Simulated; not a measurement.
A crystal relaxed with r2SCAN in a PAW code has space group R-3m:H (No. 166) and a = 5.980 Å, c = 11.830 Å.

```csv
atom,site,x,y,z
Xx,18h,0.1555,0.8445,0.0284
Xx,18h,0.2287,0.7713,0.7840
P,6c,0.3333,0.6667,0.0718
```

With r2SCAN the valence top lies at T and the conduction bottom at L, 2.67 eV higher; the smallest vertical gap, at L, is 2.74 eV. With HSE06 the valence top lies at T and the conduction bottom at L, 3.22 eV higher; the smallest vertical gap, at L, is 3.48 eV. Meshes: r2SCAN 6×6×6, HSE06 4×4×4. r2SCAN's ε∞ is 7.3 along all three axes, to this precision.

Question: Which element is Xx?
A. B
B. In
C. Al
D. Ga

Answer: A. Xx is B: B6P (R-3m) from a database structure. Around B lie 5 B at 1.75–1.80 Å and 1 P at 1.91 Å; around B lie 6 B at 1.74–1.88 Å; around P lie 3 B at 1.91 Å and 1 P at 2.24 Å.

Spin-unpolarised throughout; all numbers are computed.

The meshes of the hybrids are coarse, so their gaps aren't converged to the digits shown.

For a response run the program warns that the ground state's bands aren't all converged, so ε∞ carries an extra error.

Run times: 7 timed runs behind this (inputs of 14 atoms) took 19 to 70 s of wall time each (median 31 s), on one NVIDIA H100 GPU, with 2 threads of AMD EPYC 7R13 (Zen 3). The hosts were shared with other jobs. The program was a development build.
